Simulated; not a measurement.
Crystal: CuO.

```xyz
6
Lattice="4.1609 0.0000 0.0000 0.0000 4.1609 0.0000 0.0000 0.0000 3.8876" Properties=species:S:1:pos:R:3 pbc="T T T"
Cu    4.0675    4.1117    3.7334
Cu    0.1651    2.1891    2.0144
Cu    2.0021    4.1336    1.9668
O     0.0459    2.0922    3.7923
O     1.9197    4.1141    3.8361
O     0.1216    0.0031    2.1513
```

The cell comes from a database or a generator and needn't be the stable form of this composition.

The cell isn't the ideal one: all atoms moved at random, sigma 0.1 Å a component.

Base run:

| Item | Value |
| --- | --- |
| Program | unnamed code |
| Functional | PBE |
| Potentials or basis | SSSP efficiency PAW |
| Cutoff | 1225 eV |
| Density cutoff | 12245 eV |
| k mesh | 7 × 7 × 7 |
| Occupations | fermi-dirac, width 0.05 eV |
| Spin | no spin polarisation |

Its results: band gap on the k mesh none (metal or under the smearing width); pressure 16.8 GPa; largest force 10.135 eV/Å.

Q: The run is repeated on the same cell with these changes: potentials or basis from SSSP efficiency PAW to built-in PAW; cutoff from 1225 eV to 420 eV (not typed: the program's choice for these potentials); valence electrons from 51 to 75. What comes out?

A: Band gap on the k mesh none (metal or under the smearing width); pressure 16.3 GPa; largest force 9.902 eV/Å.

Caveats: an odd number of electrons without spin polarisation forces a metal; a magnetic or distorted state may lie lower; the run has no spin polarisation; semilocal functionals often make such compounds metallic where correlation or magnetic order opens a gap, which also shifts bond lengths.

Of two timed runs behind this (PBE single point; inputs of 6 atoms), the shorter took 43 s of wall time and the longer 82 s, on 2 threads of Arm Neoverse V1. Launch command: `dft run input.yaml --threads 2 --pin off --max-ram 5632MiB --backend cpu --events-out ev --progress --plain --runs-dir out`. The hosts were shared, so the times are rough. The program was a development build.
